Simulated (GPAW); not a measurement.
# Ti3InC (Pm-3m) in GPAW: single point with PBE

Aim: the single point of Ti3InC with PBE.

Everything below comes from runs of GPAW 26.7.0. Logs are shortened: lines on timing, memory, paths and dates and some standing lists are left out, and cuts for length are marked. The log counts tension as positive stress, the text compression.

## 1. Starting point

Symmetry: Pm-3m, No. 221, cubic system. Conventional cell: a = 4.236 Å, b = 4.236 Å, c = 4.236 Å, α = 90.00°, β = 90.00°, γ = 90.00°. Around In (site symmetry m-3m) lie 12 Ti at 2.99 Å. Ti (site symmetry 4/mmm) has 2 C at 2.12 Å as nearest neighbours. Around C (site symmetry m-3m) lie 6 Ti at 2.12 Å.

The cell comes from a database or a generator and needn't be the stable form of this composition.

## 2. Single point, PBE

Contents of run.py:

```python
from ase.io import read
from gpaw import PW
from gpaw.dft import DFT

atoms = read('POSCAR')

dft = DFT(atoms,
          mode=PW(800),
          xc='PBE',
          kpts={'size': (6, 6, 6), 'gamma': True},
          occupations={'name': 'fermi-dirac', 'width': 0.05},
          nbands=47,
          convergence={'density': 1e-05, 'energy': 1e-05},
          maxiter=150,
          txt='gpaw.txt')
print(f'Energy: {dft.calculate_energy():.6f} eV')
print('Forces (eV/A):')
print(dft.calculate_forces().round(4))
print('Stress (eV/A^3):', dft.calculate_stress().round(6))
dft.write_gpw_file('gs.gpw')
```

Contents of POSCAR:

```
Ti3InC
1.0
    4.2355610800      0.0000000000      0.0000000000
    0.0000000000      4.2355610800      0.0000000000
    0.0000000000      0.0000000000      4.2355610800
In Ti C
1 3 1
Direct
    0.0000000000      0.0000000000      0.0000000000
    0.0000000000      0.5000000000      0.5000000000
    0.5000000000      0.0000000000      0.5000000000
    0.5000000000      0.5000000000      0.0000000000
    0.5000000000      0.5000000000      0.5000000000
```

Potentials or basis: GPAW PAW data sets (gpaw-data 1.2.1), pw.

Launch:

```
$ OMP_NUM_THREADS=1 python run.py
```

gpaw.txt:

```text
Diagonalizing LCAO Hamiltonian
Converting LCAO to pw mode
    .---------.
   /|         |
  / |         |
 *  |         |
 | Ti  C      |
 |  .---------.
 | /  Tii    /
 |/         /
 In--------*

Atoms  # Å, Bohr magnetons
|   | symbol |        x |        y |        z |    initial magnetic moments |
|---|--------|----------|----------|----------|-----------------------------|
| 0 |     In | 0.000000 | 0.000000 | 0.000000 | ( 0.0000,  0.0000,  0.0000) |
| 1 |     Ti | 0.000000 | 2.117781 | 2.117781 | ( 0.0000,  0.0000,  0.0000) |
| 2 |     Ti | 2.117781 | 0.000000 | 2.117781 | ( 0.0000,  0.0000,  0.0000) |
| 3 |     Ti | 2.117781 | 2.117781 | 0.000000 | ( 0.0000,  0.0000,  0.0000) |
| 4 |      C | 2.117781 | 2.117781 | 2.117781 | ( 0.0000,  0.0000,  0.0000) |

Unit cell  # Å
| periodic |        x |        y |        z |  lengths |    angles |
|----------|----------|----------|----------|----------|-----------|
|      yes | 4.235561 | 0.000000 | 0.000000 | 4.235561 | 90.000000 |
|      yes | 0.000000 | 4.235561 | 0.000000 | 4.235561 | 90.000000 |
|      yes | 0.000000 | 0.000000 | 4.235561 | 4.235561 | 90.000000 |

Number of symmetries: 48
Symmetry operations  # r_c * U_cc + t_c -> r_c
|    | kind |            matrix            |
|----|------|------------------------------|
|  0 |  E   |  1, 0, 0,  0, 1, 0,  0, 0, 1 |
|  1 |  σ   |  1, 0, 0,  0, 1, 0,  0, 0,-1 |
|  2 |  σ   |  1, 0, 0,  0, 0, 1,  0, 1, 0 |
|  3 |  C4  |  1, 0, 0,  0, 0, 1,  0,-1, 0 |
|  4 |  C4  |  1, 0, 0,  0, 0,-1,  0, 1, 0 |
|  5 |  σ   |  1, 0, 0,  0, 0,-1,  0,-1, 0 |
|  6 |  σ   |  1, 0, 0,  0,-1, 0,  0, 0, 1 |
|  7 |  C2  |  1, 0, 0,  0,-1, 0,  0, 0,-1 |
|  8 |  σ   |  0, 1, 0,  1, 0, 0,  0, 0, 1 |
|  9 |  C2  |  0, 1, 0,  1, 0, 0,  0, 0,-1 |
| 10 |  C3  |  0, 1, 0,  0, 0, 1,  1, 0, 0 |
| 11 |  S6  |  0, 1, 0,  0, 0, 1, -1, 0, 0 |
| 12 |  S6  |  0, 1, 0,  0, 0,-1,  1, 0, 0 |
| 13 |  C3  |  0, 1, 0,  0, 0,-1, -1, 0, 0 |
| 14 |  C4  |  0, 1, 0, -1, 0, 0,  0, 0, 1 |
| 15 |  S4  |  0, 1, 0, -1, 0, 0,  0, 0,-1 |
| 16 |  C3  |  0, 0, 1,  1, 0, 0,  0, 1, 0 |
| 17 |  S6  |  0, 0, 1,  1, 0, 0,  0,-1, 0 |
| 18 |  σ   |  0, 0, 1,  0, 1, 0,  1, 0, 0 |
| 19 |  C4  |  0, 0, 1,  0, 1, 0, -1, 0, 0 |
| 20 |  C2  |  0, 0, 1,  0,-1, 0,  1, 0, 0 |
| 21 |  S4  |  0, 0, 1,  0,-1, 0, -1, 0, 0 |
| 22 |  S6  |  0, 0, 1, -1, 0, 0,  0, 1, 0 |
| 23 |  C3  |  0, 0, 1, -1, 0, 0,  0,-1, 0 |
| 24 |  S6  |  0, 0,-1,  1, 0, 0,  0, 1, 0 |
| 25 |  C3  |  0, 0,-1,  1, 0, 0,  0,-1, 0 |
| 26 |  C4  |  0, 0,-1,  0, 1, 0,  1, 0, 0 |
| 27 |  σ   |  0, 0,-1,  0, 1, 0, -1, 0, 0 |
| 28 |  S4  |  0, 0,-1,  0,-1, 0,  1, 0, 0 |
| 29 |  C2  |  0, 0,-1,  0,-1, 0, -1, 0, 0 |
| 30 |  C3  |  0, 0,-1, -1, 0, 0,  0, 1, 0 |
| 31 |  S6  |  0, 0,-1, -1, 0, 0,  0,-1, 0 |
| 32 |  C4  |  0,-1, 0,  1, 0, 0,  0, 0, 1 |
| 33 |  S4  |  0,-1, 0,  1, 0, 0,  0, 0,-1 |
| 34 |  S6  |  0,-1, 0,  0, 0, 1,  1, 0, 0 |
| 35 |  C3  |  0,-1, 0,  0, 0, 1, -1, 0, 0 |
| 36 |  C3  |  0,-1, 0,  0, 0,-1,  1, 0, 0 |
| 37 |  S6  |  0,-1, 0,  0, 0,-1, -1, 0, 0 |
| 38 |  σ   |  0,-1, 0, -1, 0, 0,  0, 0, 1 |
| 39 |  C2  |  0,-1, 0, -1, 0, 0,  0, 0,-1 |
| 40 |  σ   | -1, 0, 0,  0, 1, 0,  0, 0, 1 |
| 41 |  C2  | -1, 0, 0,  0, 1, 0,  0, 0,-1 |
| 42 |  C2  | -1, 0, 0,  0, 0, 1,  0, 1, 0 |
| 43 |  S4  | -1, 0, 0,  0, 0, 1,  0,-1, 0 |
| 44 |  S4  | -1, 0, 0,  0, 0,-1,  0, 1, 0 |
| 45 |  C2  | -1, 0, 0,  0, 0,-1,  0,-1, 0 |
| 46 |  C2  | -1, 0, 0,  0,-1, 0,  0, 0, 1 |
| 47 |  i   | -1, 0, 0,  0,-1, 0,  0, 0,-1 |

BZ-sampling:
  Number of BZ points: 216
  Number of IBZ points: 20

  Monkhorst-Pack size: [6, 6, 6]
  Monkhorst-Pack shift: [0.08333333333333333, 0.08333333333333333, 0.08333333333333333]

K-points  # in reciprocal-cell coordinates
|     |                                coordinates |     weight |
|-----|--------------------------------------------|------------|
|   0 | (  0.00000000,   0.00000000,   0.00000000) | 0.00462963 |
|   1 | (  0.16666667,   0.00000000,   0.00000000) | 0.02777778 |
|   2 | (  0.16666667,   0.16666667,   0.00000000) | 0.05555556 |
|   3 | (  0.16666667,   0.16666667,   0.16666667) | 0.03703704 |
|   4 | (  0.33333333,   0.00000000,   0.00000000) | 0.02777778 |
|   5 | (  0.33333333,   0.16666667,   0.00000000) | 0.11111111 |
|   6 | (  0.33333333,   0.16666667,   0.16666667) | 0.11111111 |
|   7 | (  0.33333333,   0.33333333,   0.00000000) | 0.05555556 |
|   8 | (  0.33333333,   0.33333333,   0.16666667) | 0.11111111 |
|   9 | (  0.33333333,   0.33333333,   0.33333333) | 0.03703704 |
| ... |                                            |            |
|  19 | (  0.50000000,   0.50000000,   0.50000000) | 0.00462963 |

Plane wave coefficients: 3948
Cutoff: 800.0 eV

Spin-components: 1 (collinear spins)
Bands:           47
Projectors:      29
Spin-degeneracy: 2
Datatype:        complex128

Density:
  Valence electrons: 53.0
  Components: 1
  Grid points: [28 28 28]
  Charge: 0.0  # |e|

Potential:
  Grid points: [28 28 28]

species:
  In:
    name:    Indium
    Z:       49.0
    valence: 13
    core:    36
    charge:  0.0  # [|e|]
    compensation charges:
      type: gauss
      rc: 0.36  # [Å]
      lmax: 2
    cutoffs:
      filter: 2.09  # [Å]
      core: 2.48  # [Å]
    projectors
    | kind |    occ | energy [eV] | rcut [Å] |
    |------|--------|-------------|----------|
    |   5s |  2.000 |      -8.203 |    1.185 |
    |   5p |  1.000 |      -2.521 |    1.244 |
    |   4d | 10.000 |     -18.629 |    1.148 |
    |    s |        |      19.008 |    1.185 |
    |    p |        |      24.691 |    1.244 |
    |    d |        |       8.583 |    1.148 |

    Using partial waves for In as LCAO basis

  Ti:
    name:    Titanium
    Z:       22.0
    valence: 12
    core:    10
    charge:  0.0  # [|e|]
    compensation charges:
      type: gauss
      rc: 0.38  # [Å]
      lmax: 2
    cutoffs:
      filter: 2.23  # [Å]
      core: 1.02  # [Å]
    projectors
    | kind |    occ | energy [eV] | rcut [Å] |
    |------|--------|-------------|----------|
    |   3s |  2.000 |     -62.623 |    1.270 |
    |   4s |  2.000 |      -4.466 |    1.270 |
    |   3p |  6.000 |     -38.862 |    1.058 |
    |   4p |  0.000 |      -1.466 |    1.058 |
    |   3d |  2.000 |      -4.258 |    1.058 |
    |    d |        |      22.953 |    1.058 |

    Using partial waves for Ti as LCAO basis

  C:
    name:    Carbon
    Z:       6.0
    valence: 4
    core:    2
    charge:  0.0  # [|e|]
    compensation charges:
      type: gauss
      rc: 0.20  # [Å]
      lmax: 2
    cutoffs:
      filter: 1.14  # [Å]
      core: 1.14  # [Å]
    projectors
    | kind |    occ | energy [eV] | rcut [Å] |
    |------|--------|-------------|----------|
    |   2s |  2.000 |     -13.751 |    0.635 |
    |   2p |  2.000 |      -5.284 |    0.635 |
    |    s |        |      13.461 |    0.635 |
    |    p |        |      21.927 |    0.635 |
    |    d |        |       0.000 |    0.635 |

    Using partial waves for C as LCAO basis

Reference energy: -230675.090621  # eV

eigensolver:
  PPCG
  Converge bands: occupied
  niter=2

density mixing:
  MSR1-Mixer
  Pratt-step length: 0.05
  Maximum mixing coefficient: 0.75
  Old densities: 10
  SVD Regularization: 0.005
  Good broyden scale: 1.0
  Trust region scale: 1.0
  Backstep threshold: 4.0
  History deletion threshold: 6.0
  Fourier metric: weight=20.0, sigma=0.015

occupation numbers:
  Fermi-Dirac:
    width: 0.0500  # eV

poisson solver:
  ecut: 6400.0  # eV

xc functional:
  name: PBE with 2 nearest neighbor stencil

convergence criteria:
- Maximum integral of absolute [dens]ity change: 1e-05 electrons / valence electron
- Maximum [total energy] change in last 3 cyles: 1e-05 eV / valence electron
- Maximum integral of absolute [eigenst]ate change: 4e-08 eV^2 / valence electron
maximum number of iterations: 150

SCF iterations
|iter     | |      energy | eigst |  dens |
|---------|-|-------------|-------|-------|
|iter:   1| |  -39.198832 | +0.24 |       |
|iter:   2| |  -37.851319 | -1.69 | -1.13 |
|iter:   3| |  -35.013597 | -0.67 | -1.18 |
|iter:   4| |  -34.929306 | -2.09 | -1.72 |
|iter:   5| |  -34.933501 | -2.82 | -1.97 |
|iter:   6| |  -34.934643 | -3.44 | -2.38 |
|iter:   7| |  -34.934594 | -4.19 | -2.94 |
|iter:   8| |  -34.934599c| -5.24 | -3.40 |
|iter:   9| |  -34.934605c| -6.28 | -4.13 |
|iter:  10| |  -34.934603c| -7.13 | -4.56 |
|iter:  11| |  -34.934603c| -7.81c| -5.53c|
SCF steps: 11
Energy contributions relative to reference atoms: (reference = -230675.090621)

Energy contributions:
  Kinetic:          40.114966
  Coulomb:         -38.945506
  Zero:              0.275307
  External:          0.000000
  Xc:              -36.365330
  Entropy:          -0.028077
  Spinorbit:         0.000000
  ----------------------------
  Free energy:     -34.948641
  Extrapolated:    -34.934603

Forces  # eV/Ang
|        x |        y |        z |
|----------|----------|----------|
| -0.00000 | -0.00000 | -0.00000 |  # In   0
|  0.00000 |  0.00000 |  0.00000 |  # Ti   1
|  0.00000 |  0.00000 |  0.00000 |  # Ti   2
|  0.00000 |  0.00000 |  0.00000 |  # Ti   3
|  0.00000 |  0.00000 |  0.00000 |  # C    4

Stress tensor  # eV/Ang^3
|         x |         y |         z |
|-----------|-----------|-----------|
| -0.007189 |  0.000000 |  0.000000 |
|  0.000000 | -0.007189 |  0.000000 |
|  0.000000 |  0.000000 | -0.007189 |

Writing to gs.gpw (mode='')

  __  _  _
 | _ |_)|_||  |
 |__||  | ||/\| - 26.7.0

Input parameters:
  mode=PW(ecut=800.0),
  convergence={'density': 1e-05, 'energy': 1e-05},
  kpts=MonkhorstPack(size=(6, 6, 6), gamma=True),
  maxiter=150,
  nbands=47,
  occupations=Occupations(name='fermi-dirac', width=0.05),
  xc=XC(name='PBE')
# Writing to gs.gpw (mode='')
```

Wall time 78 s (1 thread of Arm Neoverse V1, shared host); peak memory 0.27 GiB.

Results:

| Quantity | Value |
| --- | --- |
| Free energy | -34.9486 eV |
| Pressure | 1.2 GPa |
| Band gap on the k mesh | none (metal or under the smearing width) |
